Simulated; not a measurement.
The system is Na2Te.

```
Te Na
1.0
     0.00000    3.65700    3.65700
     3.65700    0.00000    3.65700
     3.65700    3.65700    0.00000
Te Na
1 2
Cartesian
  0.0000 0.0000 0.0000
  5.4855 5.4855 5.4855
  1.8285 1.8285 1.8285
```

Base run:

```yaml
Program: an electronic-structure code
Functional: r2SCAN
Potentials_or_basis: all-electron LAPW, scalar-relativistic
Cutoff: 131 eV (chosen from the basis error)
Basis_error_allowed: 0.002 eV/atom
k_mesh: 6 × 6 × 6
Occupations: fermi-dirac, width 0.05 eV
Spin: no spin polarisation
```

Its results: band gap on the k mesh 2.63 eV, direct; pressure -0.3 GPa.

Task: The run is repeated on the same cell with these changes: functional from r2SCAN to PBEsol. What comes out?

Result: Band gap on the k mesh 1.95 eV, direct; pressure -0.5 GPa.

r2SCAN gives the wider gap, since meta-GGAs in the generalised Kohn-Sham scheme recover part of the derivative discontinuity.

Caveats: spin-orbit coupling is left out, which moves the levels of the heavy elements.

Wall times with 3 atoms in the input: PBEsol band structure, 4.3 s; r2SCAN band structure, 5.1 s. They ran on 2 threads of Arm Neoverse V1. Each time covers all that its run computed. The hosts were shared with other jobs. The program was a development build.
